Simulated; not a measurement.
## PtS: band structure with HSE06

PtS:

```xyz
4
Lattice="3.4945 0.0000 0.0000 0.0000 3.4945 0.0000 0.0000 0.0000 6.1163" Properties=species:S:1:pos:R:3 pbc="T T T"
Pt    0.0000    1.7472    0.0000
Pt    1.7472    0.0000    3.0581
S     0.0000    0.0000    1.5291
S     0.0000    0.0000    4.5872
```

The cell comes from a database or a generator and needn't be the stable form of this composition.

```yaml
Program: an electronic-structure code
Task: band structure
Functional: HSE06
Potentials_or_basis: built-in PAW
Cutoff: "420 eV (not typed: the program's choice for these potentials)"
k_mesh: 6 × 6 × 4
Occupations: fermi-dirac, width 0.05 eV
Spin: no spin polarisation
Path: "[[\"G\", \"X\", \"M\", \"G\", \"Z\", \"R\", \"A\", \"Z\"], [\"X\", \"R\"], [\"M\", \"A\"]]"
Points_for_each_segment_of_the_path: 4
```

```json
{"Pressure": "-0.8 GPa", "Band gap on the k mesh": "1.75 eV, direct", "Band gap along the path": "1.65 eV, indirect (least direct gap 1.75 eV)"}
```

Stress tensor (GPa, compression positive):
```
-0.13  0.00  0.00
 0.00 -0.13  0.00
 0.00  0.00 -2.18
```

Levels at the corners of the path, in eV from the valence-band top:
```tsv
point	band 22	band 23	band 24	band 25	band 26	band 27
Γ	-2.08	-1.98	-1.15	4.72	4.72	5.01
X	-1.01	-0.51	-0.20	2.42	3.94	4.18
M	-2.22	0.00	0.00	1.75	2.27	5.79
Γ	-2.08	-1.98	-1.15	4.72	4.72	5.01
Z	-2.22	-0.25	-0.25	2.67	2.67	7.02
R	-1.96	-1.87	-0.57	3.44	4.75	4.93
A	-1.09	-0.25	-0.25	3.02	3.02	4.41
Z	-2.22	-0.25	-0.25	2.67	2.67	7.02
X	-1.01	-0.51	-0.20	2.42	3.94	4.18
R	-1.96	-1.87	-0.57	3.44	4.75	4.93
M	-2.22	0.00	0.00	1.75	2.27	5.79
A	-1.09	-0.25	-0.25	3.02	3.02	4.41
```

Run time: 62 s on 1 × NVIDIA H100 80GB HBM3 with 2 threads of AMD EPYC 7R13 Processor (Zen 3), on a shared host, peak memory 2.9 GiB.

Caveat: the k mesh misses the band edges, so the gap on the mesh is wider than the one along the path; spin-orbit coupling is left out, which moves the levels of the heavy elements; the PAW data sets come from PBE, with cores solved anew for the run's functional, which leaves a small shift of forces and pressure; the thresholds are loose for stress.
